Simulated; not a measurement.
**LiPb: one crystal by all-electron and frozen-core methods**

Does the method matter for LiPb? The same cell, functional and mesh are run with LAPW, all electrons, frozen-core PAW and datasets made for this crystal.

Computed with an electronic-structure code (DFT r²SCAN, scalar-relativistic, unless a step's input says otherwise).

## Step 1: Starting point

It takes space group Pm-3m (No. 221, cubic). Conventional cell: a = 3.526 Å, b = 3.526 Å, c = 3.526 Å, α = 90.00°, β = 90.00°, γ = 90.00°. Around Li (site symmetry m-3m) lie 8 Pb at 3.05 Å. Pb (site symmetry m-3m) is surrounded by 8 Li at 3.05 Å.

As a file:

```
CELL_PARAMETERS angstrom
3.52626 0.00000 0.00000
0.00000 3.52626 0.00000
0.00000 0.00000 3.52626
ATOMIC_POSITIONS crystal
Li 0.00000 0.00000 0.00000
Pb 0.50000 0.50000 0.50000
```

Structure from a Materials Project entry, not relaxed further.

Atoms are numbered in the order of the input: Li1, Pb2.

## Step 2: LAPW, all electrons

Contents of input.yaml:

```yaml
crystal:
  lattice:
    - [3.52626099, 0.0, 0.0]
    - [0.0, 3.52626099, 0.0]
    - [0.0, 0.0, 3.52626099]
  atoms:
    - { symbol: Li, position: [0.0, 0.0, 0.0] }
    - { symbol: Pb, position: [0.5, 0.5, 0.5] }
kpoints:
  mp_grid: { grid: [12, 12, 12] }
  band_path:
    path:
      - [0.0, 0.0, 0.0]
      - [0.0, 0.5, 0.0]
      - [0.5, 0.5, 0.0]
      - [0.0, 0.0, 0.0]
      - [0.5, 0.5, 0.5]
      - [0.0, 0.5, 0.0]
      - [0.5, 0.5, 0.5]
      - [0.5, 0.5, 0.0]
    npoints: 14
scf:
  occupations: { method: fermi_dirac, width: 0.05 }
hamiltonian:
  xc: r2scan
  pseudopotentials: { kind: all_electron, lapw: { basis_error: 0.00025 } }
output:
  forces: true
  stress: true
  eigenvalues: true
  fatbands: true
  populations: true
  dos: { projected: true, de: 0.2, e_range: [-14, 8] }
```

Started as:

```bash
$ dft run input.yaml --threads 1 --pin off --max-ram 2048MiB --backend cpu --events-out ev --progress --plain --runs-dir out
```

## Step 3: Frozen-core PAW

Changes to input.yaml since step 2:

```diff
@@ -25,3 +25,3 @@
   xc: r2scan
-  pseudopotentials: { kind: all_electron, lapw: { basis_error: 0.00025 } }
+  pseudopotentials: { kind: paw }
 output:
@@ -30,4 +30,9 @@
   eigenvalues: true
-  fatbands: true
+  efg: { contact_densities: true }
   populations: true
+  bader: true
   dos: { projected: true, de: 0.2, e_range: [-14, 8] }
+  write_density: true
+  write_potential: true
+  elf: true
+  volumetric_format: npy
```

## Step 4: Datasets made for this crystal

Changes to input.yaml since step 3:

```diff
@@ -20,3 +20,3 @@
       - [0.5, 0.5, 0.0]
-    npoints: 14
+    npoints: 8
 scf:
@@ -25,3 +25,3 @@
   xc: r2scan
-  pseudopotentials: { kind: paw }
+  pseudopotentials: { kind: all_electron, datasets: crystal }
 output:
@@ -31,8 +31 @@
   efg: { contact_densities: true }
-  populations: true
-  bader: true
-  dos: { projected: true, de: 0.2, e_range: [-14, 8] }
-  write_density: true
-  write_potential: true
-  elf: true
-  volumetric_format: npy
```

(Steps that only read results are left out.)

Q: Predict the outcome of this session. Wanted: pressure; gap; Bader charges.

As calculated:

```
           quantity                                           value
           pressure  LAPW 0.59, PAW 0.58, crystal datasets 0.59 GPa
         gap (LAPW)                                            none
Bader charges (PAW)                          Li1 +0.87, Pb2 -0.87 e
```

**Reading.** At this geometry the cell is under compression of 0.6 GPa, so it would expand if let go. The count of 39 electrons in bands leaves a band partly filled, so there is no gap. Within 0.3 eV of the Fermi level the largest projected share is Pb 6p (85 %). The projection holds only the free atom's occupied shells (Li 2s, Pb 6s, Pb 6p in this range). PAW lies less than 0.01 GPa from LAPW in pressure. Spin-orbit coupling is left out, though the cell holds Pb; in elements this heavy it can shift bands and gaps by tenths of an eV.

Cost: 3 timed runs behind this (inputs of 2 atoms) needed 16 to 25 s of wall time each, on one thread of Arm Neoverse V2. The hosts were shared with other jobs. The program was a development build.
